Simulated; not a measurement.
The following input was run with an electronic-structure code.

```yaml
crystal:
  lattice:
    - [3.8540855109, 0.0, 0.0]
    - [-1.9270427554, 3.3377359608, 0.0]
    - [0.0, 0.0, 27.630407195]
  atoms:
    - { symbol: P, position: [0.0, 0.0, 0.3076320931] }
    - { symbol: Ga, position: [0.3333333333, 0.6666666667, 0.3361047793] }
    - { symbol: P, position: [0.3333333333, 0.6666666667, 0.4215228375] }
    - { symbol: Ga, position: [0.6666666667, 0.3333333333, 0.447211987] }
    - { symbol: P, position: [0.6666666667, 0.3333333333, 0.537701524] }
    - { symbol: Ga, position: [0.0, 0.0, 0.5607612566] }
    - { symbol: Si, position: [0.0, 0.0, 0.6454505623], spin: 1.0 }
    - { symbol: F, position: [0.0910989879, -0.0574371186, 0.7015481793] }
basis:
  ecutwfc: 500
kpoints:
  mp_grid: { grid: [9, 9, 1] }
hamiltonian:
  xc: r2scan
scf:
  occupations: { method: gaussian, width: 0.05 }
output:
  forces: true
  eigenvalues: true
  populations: true
  write_density: true
  write_potential: true
  elf: true
  volumetric_format: npy
magnetization:
  spin_polarized: true
relax:
  adjacent_minimum: "off"
  f_tol: 0.03
  max_steps: 70
  constraints: [{ sites: [0, 1, 2] }]
efield:
  axis: 3
  dipole_correction: true
  ramp_width: 0.04
```

Launched with
```bash
dft run input.yaml --threads 4 --pin off --max-ram 10240MiB --backend cpu --events-out ev --progress --plain --runs-dir out
```

Computed with an electronic-structure code, DFT r2SCAN, scalar-relativistic, plane waves, PAW.

From the run's log, abridged (iterations and final results):

```
SCF iter   1: F=—  HF=-15098.404368 eV  |F-HF|=—  |Δ(HF+E_count)|=         —  Δρ=1.97e-2 (↑1.97e-2 ↓1.90e-2) dr2=1.98e1  dr2_τ=5.39e-2  dr2_m=2.81e-2  M=0.696 μB ∫|m|=0.708 μB  β_m=0.30  ethr=3.10e-3  p= 0.000 e·Å  D=-5.16e-7 V/Å  ΔV_dip=0.00 eV  dr2_dipole=7.13e0  V_vac-E_F(+/−)=5.75/5.75 eV  ⟨swp⟩=9.1  Hψ=17422  notcnv=0
efield: sawtooth ramp at fractional position 0.9846 (placed from the atoms, in the widest stretch of the axis that holds none; the zero of the levels goes with the place), width 0.0400; the density the first Hamiltonian is built on has a dipole p =  0.000 e·Å; the dipole correction subtracts the counter field D = -5.16e-7 V/Å, which shifts the + side's vacuum level by +0.00 eV against the − side's; the planar-averaged density in the ramp window peaks in size at 1.7e-6 e/Å³
spin=Collinear: LDOS preconditioning applied to the charge; magnetization (m = ρ↑ − ρ↓) channel mixes plain (no charge-response kernel on spin).
SCF iter   2: F=—  HF=-15099.124870 eV  |F-HF|=—  |Δ(HF+E_count)|=   7.21e-1  Δρ=1.90e-2 (↑1.76e-2 ↓1.90e-2) dr2=1.09e2  dr2_τ=3.94e-2  dr2_m=2.22e-2  M=0.429 μB ∫|m|=0.461 μB  β_m=0.30  ethr=3.10e-3  p=0.297 e·Å  D=1.51e-1 V/Å  ΔV_dip=-4.17 eV  dr2_dipole=6.23e1  V_vac-E_F(+/−)=4.09/8.26 eV  ⟨swp⟩=3.4  Hψ=6498  notcnv=0  defer=255  κ⁻¹=1.0e0(r=1)
SCF iter   3: F=—  HF=-15097.302161 eV  |F-HF|=—  |Δ(HF+E_count)|=    1.82e0  Δρ=1.28e-2 (↑1.28e-2 ↓1.20e-2) dr2=1.22e1  dr2_τ=2.55e-2  dr2_m=9.62e-3  M=0.566 μB ∫|m|=0.577 μB  β_m=0.30  ethr=3.10e-3  p=0.064 e·Å  D=3.24e-2 V/Å  ΔV_dip=-0.90 eV  dr2_dipole=4.83e0  V_vac-E_F(+/−)=5.69/6.59 eV  ⟨swp⟩=3.0  Hψ=4905  notcnv=0  defer=208  κ⁻¹=6.0e-4(r=2)
SCF iter   4: F=—  HF=-15096.927679 eV  |F-HF|=—  |Δ(HF+E_count)|=   3.74e-1  Δρ=5.09e-3 (↑4.28e-3 ↓5.09e-3) dr2=6.74e0  dr2_τ=7.76e-3  dr2_m=1.35e-2  M=0.261 μB ∫|m|=0.299 μB  β_m=0.30  ethr=3.10e-3  p=0.113 e·Å  D=5.74e-2 V/Å  ΔV_dip=-1.59 eV  dr2_dipole=4.00e0  V_vac-E_F(+/−)=5.09/6.67 eV  ⟨swp⟩=3.0  Hψ=7418  notcnv=0  defer=234  κ⁻¹=3.5e-4(r=3)
SCF iter   5: F=—  HF=-15096.834928 eV  |F-HF|=—  |Δ(HF+E_count)|=   9.28e-2  Δρ=2.93e-3 (↑2.93e-3 ↓2.86e-3) dr2=8.36e-1  dr2_τ=1.76e-3  dr2_m=1.03e-2  M=0.167 μB ∫|m|=0.249 μB  β_m=0.30  ethr=3.10e-3  p=0.071 e·Å  D=3.60e-2 V/Å  ΔV_dip=-0.99 eV  dr2_dipole=4.64e-1  V_vac-E_F(+/−)=5.54/6.54 eV  ⟨swp⟩=2.3  Hψ=4189  notcnv=0  defer=206  κ⁻¹=3.3e-5(r=4)
SCF iter   6: F=—  HF=-15096.844309 eV  |F-HF|=—  |Δ(HF+E_count)|=   9.38e-3  Δρ=2.24e-3 (↑2.24e-3 ↓1.73e-3) dr2=2.38e-1  dr2_τ=5.55e-4  dr2_m=5.50e-3  M=0.146 μB ∫|m|=0.272 μB  β_m=0.30  ethr=1.29e-3  p=0.032 e·Å  D=1.64e-2 V/Å  ΔV_dip=-0.45 eV  dr2_dipole=1.26e-1  V_vac-E_F(+/−)=6.01/6.47 eV  ⟨swp⟩=2.1  Hψ=3762  notcnv=0  defer=212  κ⁻¹=6.7e-6(r=5)
SCF iter   7: F=—  HF=-15096.856320 eV  |F-HF|=—  |Δ(HF+E_count)|=   1.20e-2  Δρ=1.32e-3 (↑1.32e-3 ↓1.27e-3) dr2=2.12e-2  dr2_τ=6.69e-5  dr2_m=4.66e-3  M=0.068 μB ∫|m|=0.247 μB  β_m=0.30  ethr=3.66e-4  p=0.037 e·Å  D=1.90e-2 V/Å  ΔV_dip=-0.53 eV  dr2_dipole=5.82e-3  V_vac-E_F(+/−)=5.98/6.51 eV  ⟨swp⟩=2.1  Hψ=4298  notcnv=0  defer=224  κ⁻¹=2.6e-6(r=6)
SCF iter   8: F=—  HF=-15096.868562 eV  |F-HF|=—  |Δ(HF+E_count)|=   1.22e-2  Δρ=1.33e-3 (↑1.29e-3 ↓1.33e-3) dr2=2.71e-1  dr2_τ=4.63e-5  dr2_m=4.01e-3  M=-0.005 μB ∫|m|=0.255 μB  β_m=0.30  ethr=3.27e-5  p=0.044 e·Å  D=2.25e-2 V/Å  ΔV_dip=-0.62 eV  dr2_dipole=1.56e-1  V_vac-E_F(+/−)=5.93/6.55 eV  ⟨swp⟩=2.0  Hψ=3798  notcnv=0  defer=226  κ⁻¹=9.4e-7(r=7)
SCF iter   9: F=—  HF=-15096.868845 eV  |F-HF|=—  |Δ(HF+E_count)|=   2.83e-4  Δρ=9.73e-4 (↑8.90e-4 ↓9.73e-4) dr2=1.83e-3  dr2_τ=3.96e-5  dr2_m=2.68e-3  M=-0.025 μB ∫|m|=0.283 μB  β_m=0.30  ethr=3.27e-5  p=0.035 e·Å  D=1.79e-2 V/Å  ΔV_dip=-0.49 eV  dr2_dipole=6.30e-4  V_vac-E_F(+/−)=6.02/6.52 eV  ⟨swp⟩=1.9  Hψ=3467  notcnv=0  defer=226
Mixer restart at iter 9: flushing history
spin-set hold released at iteration 9 (site moments contracting): the magnetisation degrees of freedom join the quasi-Newton model from the next iteration; the mixer history was flushed
SCF iter  10: F=—  HF=-15096.874148 eV  |F-HF|=—  |Δ(HF+E_count)|=   5.30e-3  Δρ=9.46e-4 (↑9.12e-4 ↓9.46e-4) dr2=6.54e-3  dr2_τ=1.61e-5  dr2_m=2.74e-3  M=-0.081 μB ∫|m|=0.311 μB  β_m=0.31  ethr=2.82e-6  p=0.034 e·Å  D=1.75e-2 V/Å  ΔV_dip=-0.48 eV  dr2_dipole=3.59e-3  V_vac-E_F(+/−)=6.02/6.50 eV  ⟨swp⟩=2.1  Hψ=4703  notcnv=0  defer=222  κ⁻¹=1.0e0(r=1)
SCF iter  11: F=—  HF=-15096.871769 eV  |F-HF|=—  |Δ(HF+E_count)|=   2.38e-3  Δρ=9.44e-4 (↑8.72e-4 ↓9.44e-4) dr2=3.86e-3  dr2_τ=1.56e-5  dr2_m=2.58e-3  M=-0.047 μB ∫|m|=0.289 μB  β_m=0.30  ethr=2.82e-6  p=0.035 e·Å  D=1.77e-2 V/Å  ΔV_dip=-0.49 eV  dr2_dipole=1.88e-3  V_vac-E_F(+/−)=6.02/6.51 eV  ⟨swp⟩=2.0  Hψ=3779  notcnv=0  defer=222  κ⁻¹=1.0e0(r=1)
SCF iter  12: F=—  HF=-15096.876432 eV  |F-HF|=—  |Δ(HF+E_count)|=   4.66e-3  Δρ=1.03e-3 (↑1.03e-3 ↓9.47e-4) dr2=1.47e-2  dr2_τ=1.32e-4  dr2_m=3.11e-3  M=-0.141 μB ∫|m|=0.349 μB  β_m=0.30  ethr=2.82e-6  p=0.033 e·Å  D=1.71e-2 V/Å  ΔV_dip=-0.47 eV  dr2_dipole=8.97e-3  V_vac-E_F(+/−)=6.01/6.48 eV  ⟨swp⟩=2.0  Hψ=4519  notcnv=0  defer=222
Mixer restart at iter 12: flushing history
SCF iter  13: F=—  HF=-15096.883242 eV  |F-HF|=—  |Δ(HF+E_count)|=   6.81e-3  Δρ=1.22e-3 (↑1.22e-3 ↓9.45e-4) dr2=3.99e-2  dr2_τ=2.19e-5  dr2_m=3.62e-3  M=-0.210 μB ∫|m|=0.386 μB  β_m=0.30  ethr=2.82e-6  p=0.033 e·Å  D=1.66e-2 V/Å  ΔV_dip=-0.46 eV  dr2_dipole=2.36e-2  V_vac-E_F(+/−)=6.00/6.46 eV  ⟨swp⟩=2.0  Hψ=4897  notcnv=0  defer=219  κ⁻¹=1.0e0(r=1)
SCF iter  14: F=—  HF=-15096.875787 eV  |F-HF|=—  |Δ(HF+E_count)|=   7.46e-3  Δρ=9.41e-4 (↑9.41e-4 ↓9.20e-4) dr2=9.15e-3  dr2_τ=1.68e-5  dr2_m=2.76e-3  M=-0.099 μB ∫|m|=0.317 μB  β_m=0.30  ethr=2.82e-6  p=0.034 e·Å  D=1.75e-2 V/Å  ΔV_dip=-0.48 eV  dr2_dipole=5.36e-3  V_vac-E_F(+/−)=6.01/6.50 eV  ⟨swp⟩=2.0  Hψ=4557  notcnv=0  defer=217  κ⁻¹=1.0e0(r=1)
SCF iter  15: F=—  HF=-15096.886329 eV  |F-HF|=—  |Δ(HF+E_count)|=   1.05e-2  Δρ=1.35e-3 (↑1.35e-3 ↓8.91e-4) dr2=6.20e-2  dr2_τ=4.48e-5  dr2_m=3.78e-3  M=-0.253 μB ∫|m|=0.409 μB  β_m=0.30  ethr=2.82e-6  p=0.032 e·Å  D=1.63e-2 V/Å  ΔV_dip=-0.45 eV  dr2_dipole=3.70e-2  V_vac-E_F(+/−)=6.00/6.45 eV  ⟨swp⟩=2.8  Hψ=4654  notcnv=0  defer=217
Mixer restart at iter 15: flushing history
SCF iter  16: F=—  HF=-15096.891855 eV  |F-HF|=—  |Δ(HF+E_count)|=   5.53e-3  Δρ=1.51e-3 (↑1.51e-3 ↓8.67e-4) dr2=7.32e-2  dr2_τ=2.89e-5  dr2_m=4.16e-3  M=-0.320 μB ∫|m|=0.461 μB  β_m=0.34  ethr=2.82e-6  p=0.030 e·Å  D=1.54e-2 V/Å  ΔV_dip=-0.43 eV  dr2_dipole=4.37e-2  V_vac-E_F(+/−)=5.99/6.42 eV  ⟨swp⟩=2.0  Hψ=4454  notcnv=0  defer=217
SCF iter  17: F=—  HF=-15096.893132 eV  |F-HF|=—  |Δ(HF+E_count)|=   1.28e-3  Δρ=2.36e-3 (↑2.36e-3 ↓1.18e-3) dr2=1.23e-1  dr2_τ=2.79e-3  dr2_m=6.35e-3  M=-0.470 μB ∫|m|=0.548 μB  β_m=0.48  ethr=2.82e-6  p=0.027 e·Å  D=1.39e-2 V/Å  ΔV_dip=-0.38 eV  dr2_dipole=6.41e-2  V_vac-E_F(+/−)=5.99/6.38 eV  ⟨swp⟩=3.0  Hψ=7506  notcnv=0  defer=217  κ⁻¹=1.0e0(r=1)
   ...
spin=Collinear: LDOS preconditioning applied to the charge; magnetization (m = ρ↑ − ρ↓) channel mixes plain (no charge-response kernel on spin).
SCF iter   2: F=—  HF=-15097.629838 eV  |F-HF|=—  |Δ(HF+E_count)|=   8.72e-3  Δρ=3.92e-4 (↑3.90e-4 ↓3.92e-4) dr2=1.31e-3  dr2_τ=3.26e-5  dr2_m=8.72e-7  M=-0.582 μB ∫|m|=0.810 μB  β_m=1.20  ethr=4.69e-6  p=-0.019 e·Å  D=-9.75e-3 V/Å  ΔV_dip=0.27 eV  dr2_dipole=4.79e-5  V_vac-E_F(+/−)=5.90/5.63 eV  ⟨swp⟩=2.9  Hψ=7193  notcnv=0  defer=266  κ⁻¹=1.0e0(r=1)
SCF iter   3: F=—  HF=-15097.629672 eV  |F-HF|=—  |Δ(HF+E_count)|=   1.65e-4  Δρ=2.17e-4 (↑2.17e-4 ↓2.14e-4) dr2=3.18e-4  dr2_τ=1.04e-5  dr2_m=1.92e-7  M=-0.582 μB ∫|m|=0.811 μB  β_m=1.20  ethr=2.02e-6  p=-0.019 e·Å  D=-9.86e-3 V/Å  ΔV_dip=0.27 eV  dr2_dipole=1.00e-5  V_vac-E_F(+/−)=5.91/5.63 eV  ⟨swp⟩=2.0  Hψ=4127  notcnv=0  defer=266  κ⁻¹=1.4e-2(r=2)
SCF iter   4: F=—  HF=-15097.629709 eV  |F-HF|=—  |Δ(HF+E_count)|=   3.63e-5  Δρ=7.82e-5 (↑7.70e-5 ↓7.82e-5) dr2=2.93e-5  dr2_τ=1.10e-6  dr2_m=1.36e-7  M=-0.583 μB ∫|m|=0.813 μB  β_m=1.20  ethr=4.89e-7  p=-0.020 e·Å  D=-9.94e-3 V/Å  ΔV_dip=0.27 eV  dr2_dipole=2.92e-6  V_vac-E_F(+/−)=5.91/5.63 eV  ⟨swp⟩=2.0  Hψ=5642  notcnv=0  defer=266  κ⁻¹=5.3e-4(r=3)
SCF iter   5: F=—  HF=-15097.629612 eV  |F-HF|=—  |Δ(HF+E_count)|=   9.70e-5  Δρ=5.40e-5 (↑5.40e-5 ↓5.36e-5) dr2=2.62e-5  dr2_τ=5.64e-7  dr2_m=3.33e-8  M=-0.583 μB ∫|m|=0.814 μB  β_m=1.20  ethr=4.51e-8  p=-0.020 e·Å  D=-9.94e-3 V/Å  ΔV_dip=0.27 eV  dr2_dipole=7.86e-6  V_vac-E_F(+/−)=5.91/5.63 eV  ⟨swp⟩=2.0  Hψ=3611  notcnv=0  defer=266  κ⁻¹=7.9e-5(r=4)
SCF iter   6: F=—  HF=-15097.629613 eV  |F-HF|=—  |Δ(HF+E_count)|=   1.20e-6  Δρ=4.86e-5 (↑4.86e-5 ↓4.86e-5) dr2=2.20e-5  dr2_τ=4.73e-7  dr2_m=1.79e-8  M=-0.583 μB ∫|m|=0.814 μB  β_m=1.20  ethr=4.04e-8  p=-0.020 e·Å  D=-9.95e-3 V/Å  ΔV_dip=0.27 eV  dr2_dipole=6.65e-6  V_vac-E_F(+/−)=5.91/5.63 eV  ⟨swp⟩=1.0  Hψ=3096  notcnv=0  defer=266  κ⁻¹=9.4e-6(r=5)
SCF iter   7: F=—  HF=-15097.629620 eV  |F-HF|=—  |Δ(HF+E_count)|=   7.12e-6  Δρ=6.65e-6 (↑6.65e-6 ↓5.91e-6) dr2=3.70e-6  dr2_τ=7.75e-9  dr2_m=4.58e-8  M=-0.583 μB ∫|m|=0.813 μB  β_m=1.20  ethr=3.39e-8  p=-0.020 e·Å  D=-1.00e-2 V/Å  ΔV_dip=0.28 eV  dr2_dipole=1.35e-6  V_vac-E_F(+/−)=5.91/5.63 eV  ⟨swp⟩=2.0  Hψ=4034  notcnv=0  defer=266  κ⁻¹=5.3e-7(r=6)
SCF iter   8: F=—  HF=-15097.629620 eV  |F-HF|=—  |Δ(HF+E_count)|=   3.63e-8  Δρ=3.77e-6 (↑3.32e-6 ↓3.77e-6) dr2=9.75e-7  dr2_τ=1.64e-9  dr2_m=8.27e-9  M=-0.583 μB ∫|m|=0.813 μB  β_m=1.20  ethr=5.69e-9  p=-0.020 e·Å  D=-1.00e-2 V/Å  ΔV_dip=0.28 eV  dr2_dipole=2.15e-7  V_vac-E_F(+/−)=5.91/5.63 eV  ⟨swp⟩=1.3  Hψ=3136  notcnv=0  defer=266  κ⁻¹=5.1e-7(r=7)
SCF iter   9: F=—  HF=-15097.629620 eV  |F-HF|=—  |Δ(HF+E_count)|=   1.66e-8  Δρ=2.97e-6 (↑2.97e-6 ↓2.43e-6) dr2=3.39e-7  dr2_τ=6.38e-10  dr2_m=2.46e-9  M=-0.583 μB ∫|m|=0.813 μB  β_m=1.20  ethr=1.50e-9  p=-0.020 e·Å  D=-9.97e-3 V/Å  ΔV_dip=0.28 eV  dr2_dipole=1.04e-7  V_vac-E_F(+/−)=5.91/5.63 eV  ⟨swp⟩=2.0  Hψ=3566  notcnv=0  defer=266  κ⁻¹=4.1e-7(r=8)
SCF iter  10: F=—  HF=-15097.629620 eV  |F-HF|=—  |Δ(HF+E_count)|=   4.50e-8  Δρ=2.21e-6 (↑2.21e-6 ↓9.14e-7) dr2=2.67e-7  dr2_τ=3.16e-10  dr2_m=3.13e-9  M=-0.583 μB ∫|m|=0.813 μB  β_m=1.20  ethr=5.22e-10  p=-0.020 e·Å  D=-9.97e-3 V/Å  ΔV_dip=0.28 eV  dr2_dipole=1.34e-7  V_vac-E_F(+/−)=5.91/5.63 eV  ⟨swp⟩=2.0  Hψ=4009  notcnv=0  defer=266  κ⁻¹=5.0e-6(r=8)
SCF iter  11: F=—  HF=-15097.629620 eV  |F-HF|=—  |Δ(HF+E_count)|=   5.63e-9  Δρ=1.83e-6 (↑1.83e-6 ↓5.94e-7) dr2=2.17e-7  dr2_τ=1.04e-10  dr2_m=2.06e-9  M=-0.583 μB ∫|m|=0.813 μB  β_m=1.20  ethr=4.11e-10  p=-0.020 e·Å  D=-9.97e-3 V/Å  ΔV_dip=0.28 eV  dr2_dipole=1.15e-7  V_vac-E_F(+/−)=5.91/5.63 eV  ⟨swp⟩=1.0  Hψ=3096  notcnv=0  defer=266  κ⁻¹=3.7e-6(r=8)
SCF iter  12: F=—  HF=-15097.629620 eV  |F-HF|=—  |Δ(HF+E_count)|=   6.76e-9  Δρ=1.22e-6 (↑1.22e-6 ↓5.04e-7) dr2=8.77e-8  dr2_τ=5.60e-11  dr2_m=8.18e-10  M=-0.583 μB ∫|m|=0.813 μB  β_m=1.20  ethr=1.54e-10  p=-0.020 e·Å  D=-9.97e-3 V/Å  ΔV_dip=0.28 eV  dr2_dipole=4.60e-8  V_vac-E_F(+/−)=5.91/5.63 eV  ⟨swp⟩=16.2  Hψ=26826  notcnv=0  κ⁻¹=1.3e-5(r=8)
SCF iter  13: F=-15097.629620 eV  HF=-15097.629620 eV  |F-HF|=1.82e-8  |Δ(HF+E_count)|=   2.96e-9  Δρ=6.96e-7 (↑6.96e-7 ↓4.53e-7) dr2=1.73e-8  dr2_τ=2.21e-11  dr2_m=1.88e-10  M=-0.583 μB ∫|m|=0.813 μB  ethr=1.35e-10  p=-0.020 e·Å  D=-9.98e-3 V/Å  ΔV_dip=0.28 eV  dr2_dipole=8.47e-9  V_vac-E_F(+/−)=5.91/5.63 eV  ⟨swp⟩=8.1  Hψ=19056  notcnv=0
SCF 21 converged in 13 iterations: F = -15097.629620 eV  dr2 = 1.73e-8
relax step  21: F+E_penalty+E_count = -15097.62962014 eV  Δ(F+E_penalty+E_count) = -1.150e-4 eV  max|allowed force component| = 2.660e-2 eV/Å  Δτ_max = 0.0398 Å  (13 SCF iters, accepted)
SCF iter   1: F=—  HF=-15097.629620 eV  |F-HF|=—  |Δ(HF+E_count)|=         —  Δρ=6.96e-7 (↑6.96e-7 ↓4.53e-7) dr2=1.73e-8  dr2_τ=2.21e-11  dr2_m=1.88e-10  M=-0.583 μB ∫|m|=0.813 μB  β_m=1.20  ethr=2.65e-11  p=-0.020 e·Å  D=-9.98e-3 V/Å  ΔV_dip=0.28 eV  dr2_dipole=8.47e-9  V_vac-E_F(+/−)=5.91/5.63 eV  ⟨swp⟩=1.0  Hψ=10609  notcnv=0
efield: sawtooth ramp at fractional position 0.9846 (kept from the solve that this one continues, or follows in the run), width 0.0400; the density the first Hamiltonian is built on has a dipole p = -0.020 e·Å; the dipole correction subtracts the counter field D = -9.98e-3 V/Å, which shifts the + side's vacuum level by +0.28 eV against the − side's; the planar-averaged density in the ramp window peaks in size at 3.0e-7 e/Å³
spin=Collinear: LDOS preconditioning applied to the charge; magnetization (m = ρ↑ − ρ↓) channel mixes plain (no charge-response kernel on spin).
SCF iter   2: F=-15097.629620 eV  HF=-15097.629620 eV  |F-HF|=4.75e-8  |Δ(HF+E_count)|=   2.43e-9  Δρ=6.09e-7 (↑6.09e-7 ↓4.04e-7) dr2=3.50e-8  dr2_τ=1.28e-11  dr2_m=6.20e-11  M=-0.583 μB ∫|m|=0.813 μB  ethr=2.65e-11  p=-0.020 e·Å  D=-9.98e-3 V/Å  ΔV_dip=0.28 eV  dr2_dipole=1.84e-8  V_vac-E_F(+/−)=5.91/5.63 eV  ⟨swp⟩=8.5  Hψ=18618  notcnv=0
SCF 22 converged in 2 iterations: F = -15097.629620 eV  dr2 = 3.50e-8
WARN: The output density's exchange-correlation potential varies sharply where the density is thin. Do not read a vacuum level from v_tot or v_xc, or from such a field of the output density. On a cell that repeats whose density bears no net charge and no dipole along the vacuum's axis use v_es (v_loc + v_h of the components); under efield.dipole_correction with no amplitude use v_es + v_field, which holds any external_charges[].barrier, or the levels of the report's work_function block, which leave it out; under a non-zero efield.amplitude the vacuum is tilted and has no level; on a cell that repeats and bears such a dipole with no correction it is tilted too, and efield.dipole_correction wi ...
SCF converged after 2 iterations
Stability not checked: this state was not tested for a lower state beside it, because the mixer in use, unlike msr1, does not test its closes by its own steps (another_mixer; see scf.mixing.algorithm and scf.lower_state_search)
Magnetization: -0.5827 μB (32.2087 up, 32.7913 down)
Absolute magnetization: 0.8148 μB (∫|ρ↑−ρ↓|, with the PAW one-centre terms)
Spin contamination: 0.1005 ħ² per cell (⟨S²⟩ above its minimum at these occupations)
Per-site moments (μB) at R_I (Å): [(-0.25979357, 0.97355598), (-0.00394967, 0.97355598), (-0.06171468, 0.97184569), (-0.00362048, 0.97184569), (0.00081242, 0.97957159), (-0.00195362, 1.01595382), (0.00423517, 0.65908100), (0.00378314, 0.65908100)]
Free energy (F): -15097.629620 eV
Harris-Foulkes:  -15097.629620 eV  (|F-HF|=4.75e-8)
Internal energy: -15097.623308 eV  (E = F + TS)
E sigma→0 (E₀):  -15097.626464 eV
Entropy (-TS):   -0.006312 eV (-0.789 meV/atom)
Fermi energy:    -0.387642 eV
Dipole field:    D = -0.010114 V/Å  (p = -0.019867 e·Å, saw-weighted, corrected)
Work function:   Φ+ = 5.9086 eV   Φ− = 5.6291 eV
Levels:          The Fermi level and band energies are counted from a zero that moves with the ramp; work functions are not
--- Per-component energies (eV) ---
  E_band       = -717.211722
  E_kinetic    = 797.996317
  E_local      = -51926.195525  (includes V_loc(G=0)·N_el)
  E_nonlocal   = 1478.257959
  E_hartree    = 25404.466318
  E_xc         = -488.809938
  E_vxc        = -535.125512  (∫ρ·V_xc dr)
  E_paw        = -8461.098497  (= ΣΔE_a)
  E_vpaw       = -1370.250468  (= ΣTr[D̂ρ^β])
  E_aug_tail   = 0.000934  (compensation charges beyond the density's cutoff)
  E_vtau       = 29.570465  (kinetic-family band-sum trace: ∫τ·v_τ [+ j·A + Jᵃ·Aᵃ] dr)
  E_efield     = 0.000100  (sawtooth field / dipole correction)
  E_vefield    = -0.390591  (∫n·V_field dr)
  E_ewald      = 18100.098584
  E_core_change = -2.339561  (= ΣΔE_core)
  E_smearing   = -0.006312  (= −TS)
--- Forces (eV/Å), atoms counted from 1 ---
  atom   1  P      0.00045166     0.00008835     0.50915001
  atom   2  Ga    -0.00025841     0.00000013    -0.78564816
  atom   3  P     -0.00147998     0.00111593     0.28802498
  atom   4  Ga     0.00182313    -0.00048478    -0.00942813
  atom   5  P     -0.00371506     0.00213235    -0.02660962
  atom   6  Ga     0.00059477    -0.00337817     0.01268747
  atom   7  Si     0.00544399     0.00071704     0.00760747
  atom   8  F     -0.00286389    -0.00019640     0.00431543
--- Band table (eV; the first three rows and the last of 82) ---
  k-point 0 ↑: bands = ["-27.4059", "-15.9030", "-15.9027", "-15.8708", "-15.8459", "-15.8456", "-15.7023", "-15.6263", "-15.6262", "-15.5346", "-15.5345", "-15.1962", "-15.1076", "-15.1076", "-15.0229", "-15.0229", "-13.4460", "-12.6865", "-11.4330", "-9.9021", "-7.7975", "-6.8179", "-6.8167", "-5.5755", "-3.2347", "-1.6782", "-1.6760", "-1.1790", "-1.1769", "-0.5511", "-0.3080", "-0.3077", "0.8192", "1.7004", "2.2081", "2.3038", "2.3355", "3.0869", "3.8533", "3.8787", "4.2650"]
  k-point 1 ↑: bands = ["-27.4036", "-15.9183", "-15.8985", "-15.8592", "-15.8500", "-15.8455", "-15.7011", "-15.6310", "-15.6218", "-15.5370", "-15.5336", "-15.1920", "-15.1129", "-15.1038", "-15.0250", "-15.0215", "-13.3051", "-12.5498", "-11.2956", "-9.8392", "-7.7466", "-6.8605", "-6.8278", "-5.5117", "-3.3635", "-2.5896", "-2.2605", "-1.9367", "-1.3998", "-1.2540", "-0.5223", "-0.3901", "1.0650", "1.9612", "2.0866", "2.1525", "2.7594", "3.5698", "3.8554", "4.2230", "4.2980"]
  k-point 2 ↑: bands = ["-27.3979", "-15.9449", "-15.8885", "-15.8618", "-15.8440", "-15.8403", "-15.7047", "-15.6361", "-15.6113", "-15.5426", "-15.5302", "-15.1856", "-15.1225", "-15.0950", "-15.0298", "-15.0167", "-12.9003", "-12.1580", "-10.8996", "-9.6814", "-7.6308", "-6.9563", "-6.8541", "-5.4913", "-4.5803", "-3.8717", "-3.2694", "-2.4559", "-2.2886", "-1.8791", "-0.9903", "-0.5411", "0.0576", "1.6472", "1.7776", "2.2042", "2.8517", "3.5232", "4.4815", "5.0358", "5.0567"]
  k-point 40 ↓: bands = ["-27.3808", "-15.9764", "-15.8791", "-15.8729", "-15.8385", "-15.8205", "-15.7298", "-15.6341", "-15.6004", "-15.5508", "-15.5254", "-15.2106", "-15.1426", "-15.0888", "-15.0435", "-15.0164", "-11.9286", "-11.3557", "-10.4144", "-9.4216", "-7.6987", "-7.1862", "-6.9190", "-6.7218", "-6.0827", "-5.7107", "-3.7017", "-3.5414", "-3.0903", "-2.7821", "-2.2542", "-1.7290", "-1.3381", "0.6661", "1.9366", "2.4969", "2.8577", "3.3887", "4.1550", "4.5064", "5.1489"]
--- Relaxed structure (21 steps of the walk, 21 accepted, 0 SCFs on fresh bases) ---
  F+E_penalty+E_count = -15097.62962014 eV   max|allowed force component| = 2.660e-2 eV/Å
  atoms:
    - { symbol: P, position: [0.0, 0.0, 0.3076320931] }
    - { symbol: Ga, position: [0.33333333, 0.66666666, 0.33610477] }
    - { symbol: P, position: [0.33333333, 0.66666666, 0.4215228375] }
    - { symbol: Ga, position: [0.66662455, 0.33335792, 0.44956528] }
    - { symbol: P, position: [0.66734550, 0.33379156, 0.53551109] }
    - { symbol: Ga, position: [0.00114898, 0.00076507, 0.57384085] }
    - { symbol: Si, position: [-0.32887291, 0.33501238, 0.63620639] }
    - { symbol: F, position: [-0.31983299, 0.33726092, 0.69402180] }
--- Löwdin populations: 8 sites ---
  site symbol q [e]    m [muB]
     0      P      4.9821    -0.5800
     1     Ga     12.9583     0.0358
     2      P      4.9908    -0.1093
     3     Ga     12.9442    -0.0024
     4      P      4.9751     0.0097
     5     Ga     13.1257    -0.0035
     6     Si      3.2476     0.0603
     7      F      7.4317     0.0040
  spilling = 0.005300 (of n_electrons = 65.000000)
```

The relaxation met its thresholds.

The run took 20 min on 4 threads of Intel(R) Xeon(R) 6975P-C (Granite Rapids) (shared host), peak memory 2.6 GiB.

The state reached may not be the lowest one.